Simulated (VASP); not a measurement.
# BW2: relaxation of cell and atoms with PBEsol

BW2:

```
B W
1.0
    -2.78400    2.78400    2.37200
     2.78400   -2.78400    2.37200
     2.78400    2.78400   -2.37200
B W
2 4
Direct
  0.25000 0.25000 0.00000
  0.75000 0.75000 0.00000
  0.66920 0.16920 0.83840
  0.16920 0.33080 0.50000
  0.33080 0.83080 0.16160
  0.83080 0.66920 0.50000
```

| Item | Value |
| --- | --- |
| Program | VASP 6.6.1 |
| Task | relaxation of cell and atoms |
| Functional | PBEsol |
| Potentials or basis | VASP PAW PBE potentials, release 64 (B, W_sv) |
| Cutoff | 600 eV |
| k mesh | 10 × 10 × 10 |
| Occupations | methfessel-paxton, width 0.1 eV |
| Spin | no spin polarisation |
| Further INCAR settings | ALGO = Normal; EDIFF = 1e-06; IBRION = 2; EDIFFG = -0.01; NSW = 90; ISIF = 3 |

* Relaxed volume: 12.16 Å³/atom
* Relaxed cell: a = 4.582 Å, b = 4.582 Å, c = 4.582 Å, α = 105.61°, β = 105.61°, γ = 117.52°
* Space group after relaxing (to 0.05 Å): I4/mcm (No. 140)
* Energy gained by relaxing: 1.5 meV/atom
* Ionic steps: 4
* Pressure after relaxing: 0.0 GPa
* Largest force after relaxing: 0.007 eV/Å
* Band gap on the k mesh: none (metal or under the smearing width)

Forces on the atoms (eV/Å):
```
B    0.000  0.000  0.000
B    0.000  0.000  0.000
W   -0.005 -0.005  0.000
W    0.005 -0.005  0.000
W    0.005  0.005  0.000
W   -0.005  0.005  0.000
```

The path:
| step | energy change (eV) | largest force (eV/Å) | pressure (GPa) | volume (Å³) |
| --- | --- | --- | --- | --- |
| 1 | 0.0000 | 0.1414 | -2.78 | 73.54 |
| 2 | 0.0344 | 0.0661 | 8.44 | 71.30 |
| 3 | -0.0069 | 0.0864 | 0.35 | 72.88 |
| 4 | -0.0087 | 0.0074 | -0.02 | 72.97 |

Final structure:
```
B W
1.0
    -2.77039    2.77039    2.37674
     2.77039   -2.77039    2.37674
     2.77039    2.77039   -2.37674
B W
2 4
Direct
  0.25000 0.25000 0.00000
  0.75000 0.75000 0.00000
  0.66996 0.16996 0.83992
  0.16996 0.33004 0.50000
  0.33004 0.83004 0.16008
  0.83004 0.66996 0.50000
```

Levels at points of the mesh, in eV from the Fermi level:
```csv
k point,band 27,band 28,band 29,band 30,band 31,band 32,band 33,band 34,band 35,band 36
"(0.00, 0.00, 0.00)",-3.30,-2.76,-1.59,-1.18,0.01,0.81,0.81,1.41,2.43,2.43
"(0.50, 0.00, 0.00)",-2.93,-2.93,-1.74,-1.74,0.29,0.29,1.96,1.96,2.55,2.55
"(0.50, 0.50, 0.00)",-2.87,-2.24,-1.29,-0.59,-0.49,0.33,0.38,0.66,2.81,3.86
"(0.50, 0.50, 0.50)",-1.96,-1.92,-1.92,-1.86,-1.12,0.00,0.00,0.24,1.34,2.53
```

Wall time 7.5 min on 2 MPI ranks on Intel(R) Xeon(R) Platinum 8375C CPU @ 2.90GHz (Ice Lake) (shared host), peak memory 0.41 GiB a rank.

Caveat: the PAW data sets were made with another functional, which shifts forces and pressure a little. The run has no spin-orbit coupling, so splittings on W are missing.
